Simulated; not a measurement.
# WO2 — electric field gradients

The cell is a structure deposited in the COD whose atoms were relaxed with PBE, the cell held.

Space group P4_2/mnm (No. 136); a = 4.8600, c = 2.7700 Å.

```
site  Wyckoff  site symmetry       x       y       z
   W       2a           m.mm  0.0000  0.0000  0.0000
   O       4f           m.2m  0.2834  0.2834  0.0000
```

One atom of each set is listed.

All values are calculated (DFT, PBE, plane waves and PAW (field gradients read without the response of the frozen cores, which leaves them typically 4 to 6 % off), scalar-relativistic, collinear spin, 420 eV cutoff, Γ-centred 4×4×7 k-points, Fermi–Dirac smearing 0.02 eV), not measured. Start moments as typed (μB): 2 on each W, none on the rest.

V_zz is the principal component of the electric field gradient with the largest magnitude, η = (V_xx − V_yy)/V_zz and C_Q = eQV_zz/h.

17O: I = 5/2, Q = -25.58 mb. Nuclear quadrupole moments: year-2017 set (Pyykkö).

(1) Which values are expected at the nuclei?

Answers

(1) 

```
site  atoms         first shell  V_zz (10²¹ V/m²)     η  C_Q (MHz)
   W      2  6 O at 1.95–2.03 Å            -14.87  0.83          –
   O      4  3 W at 1.95–2.03 Å             -3.12  0.92       1.93
```

W has no stable isotope with a ground-state quadrupole moment in the table, so no C_Q is given.

At this cell the PBE pressure is 11 GPa (principal stresses up to 17 GPa in size), so it isn't the equilibrium cell of PBE. The entry's cell may itself be off. With no gap above 0.1 eV, as in a metal, the gradients converge slowly in k; expect changes of a tenth or more on a denser mesh. Without spin–orbit coupling the gradients at and beside W can be off by some per cent, at some sites by more. The start moments die out, and the run ends without spin.

The relaxation (5 steps) took 30 s of wall time (30 s of CPU time) and 0.49 GiB at its peak, on 1 thread of Intel Xeon Platinum 8259CL CPU @ 2.50GHz (Skylake/Cascade Lake) (x86_64; 16 cores open to the job, memory cap 3.0 GiB, no GPU), a shared host with a load of 0.3 a core.
